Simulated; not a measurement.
## H₄OF₂ and a variant

Base: a COD entry, its atoms then relaxed with PBE in this cell.

```
H O F
1.0
     3.47100    0.00000    0.00000
     0.00000    6.00900    0.00000
    -1.34625    0.00000   11.29002
H O F
16 4 8
Direct
  0.07893 0.35106 0.38510
  0.92107 0.85106 0.11490
  0.92107 0.64894 0.61490
  0.07893 0.14894 0.88510
  0.26691 0.30588 0.05554
  0.73309 0.80588 0.44446
  0.73309 0.69412 0.94446
  0.26691 0.19412 0.55554
  0.33227 0.39700 0.19721
  0.66773 0.89700 0.30279
  0.66773 0.60300 0.80279
  0.33227 0.10300 0.69721
  0.59686 0.18446 0.15427
  0.40314 0.68446 0.34573
  0.40314 0.81554 0.84573
  0.59686 0.31554 0.65427
  0.46181 0.33239 0.12782
  0.53819 0.83239 0.37218
  0.53819 0.66761 0.87218
  0.46181 0.16761 0.62782
  0.19508 0.48679 0.30382
  0.80492 0.98679 0.19618
  0.80492 0.51321 0.69618
  0.19508 0.01321 0.80382
  0.97743 0.25075 0.44736
  0.02257 0.75075 0.05264
  0.02257 0.74925 0.55264
  0.97743 0.24925 0.94736
```

Atom numbers follow the list; atoms alike are taken as one site, whose name carries the number of the first.

All values are calculated (DFT, PBE, plane waves and PAW, scalar-relativistic, 420 eV cutoff, Γ-centred 6×4×2 k-points, Fermi–Dirac smearing 0.02 eV), not measured.

Q: Variant: atom 1 (H) moved by 0.05 Å along (-0.003, -0.007, 0.049) Å. What happens to the gradients (10²¹ V/m²)?

A: 

```
site  atoms  V_zz base  η base  V_zz variant  η variant
  H1      1       1.74    0.04          2.51       0.03
 H14     14       1.94    0.19          1.92       0.19
 O17     17     -12.96    0.10        -12.95       0.11
 O18     18     -12.96    0.10        -12.94       0.11
 O19     19     -12.96    0.10        -12.97       0.10
 O20     20     -12.96    0.10        -12.98       0.11
 F21     21      -7.23    0.47         -6.84       0.30
 F22     22      -7.23    0.47         -7.24       0.47
 F23     23      -7.23    0.47         -7.23       0.46
 F24     24      -7.23    0.47         -7.23       0.46
 F25     25      15.83    0.30         16.23       0.30
 F26     26      15.83    0.30         15.82       0.30
 F27     27      15.83    0.30         15.82       0.30
 F28     28      15.83    0.30         15.86       0.30
```

The largest change of V_zz is on H1, from 1.74 to 2.51. In per cent, |V_zz| changes by -1 to +44 on H, 0 on O, -5 to +3 on F (all sites that start above 0.5). Where |V_zz| stays above 0.1, η moves most on F21, from 0.47 to 0.30. The table leaves out 14 of the 28 sites, with |V_zz| up to 2.46; their tensors move by 0.02 at most along any direction. The statements above cover all sites. The number of symmetry-distinct sites goes from 7 to 28.

For the variant: The atoms aren't relaxed after the move (largest force 1.0 eV/Å).

Run times: of two timed runs behind this (inputs of 28 atoms), the shorter took 64 s of wall time and the longer 3.8 min, on one thread of Arm Neoverse V1. Launch command: `dft run input.yaml --threads 1 --pin off --max-ram 3072MiB --backend cpu --events-out ev --progress --plain --runs-dir out`. The hosts were shared with other jobs. The program was a development build.
